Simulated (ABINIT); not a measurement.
**Mn3Si: single point with PBE**

The system is Mn3Si.

```
CELL_PARAMETERS angstrom
0.00000 2.86100 2.86100
2.86100 0.00000 2.86100
2.86100 2.86100 0.00000
ATOMIC_POSITIONS crystal
Mn 0.75000 0.75000 0.75000
Mn 0.25000 0.25000 0.25000
Mn 0.50000 0.50000 0.50000
Si 0.00000 0.00000 0.00000
```

```json
{"Program": "ABINIT 10.8.3 (patched build)", "Task": "single point", "Functional": "PBE", "Potentials or basis": "JTH PAW PBE v2.0", "Cutoff": "707 eV", "k mesh": "8 × 8 × 8", "Occupations": "fermi-dirac, width 0.05 eV", "Spin": "collinear spin, ferromagnetic start", "Starting moments": "[4.0, 4.0, 4.0, 0.0] μB", "Fine-grid cutoff": "1306.15 eV"}
```

```
Pressure                                              : -16.7 GPa
Band gap on the k mesh                                : none (metal or under the smearing width)
Net moment                                            : 0.00 μB per cell
Valence electrons inside the program's atomic spheres : Mn 13.35, 13.28; Si 1.52
```

Levels at points of the mesh, in eV from the Fermi level:
Spin up:
```tsv
k point	band 22	band 23	band 24	band 25	band 26	band 27
(0.00, 0.00, 0.00)	0.30	0.30	0.30	0.46	0.46	0.99
(0.50, 0.00, 0.00)	-0.87	-0.86	-0.86	0.34	0.34	0.53
(0.50, 0.50, 0.00)	-1.18	-0.54	-0.54	0.02	0.26	0.34
```
Spin down:
```
           k point  band 20  band 21  band 22  band 23  band 24  band 25  band 26  band 27  band 28  band 29
(0.00, 0.00, 0.00)    -2.11    -2.11     0.30     0.30     0.30     0.46     0.46     0.99     0.99     3.49
(0.50, 0.00, 0.00)    -1.75    -1.75    -0.87    -0.86    -0.86     0.34     0.34     0.53     0.53     0.81
(0.50, 0.50, 0.00)    -2.22    -1.86    -1.18    -0.54    -0.54     0.02     0.26     0.34     0.79     0.79
```

Run time: 9.5 min on 1 thread of Arm Neoverse V2, on a shared host, peak memory 0.24 GiB.

Caveat: the starting moments collapsed, and a magnetic state may lie lower; so large a pressure means that the cell lies far from this level's equilibrium, or that cutoff or potentials fall short.
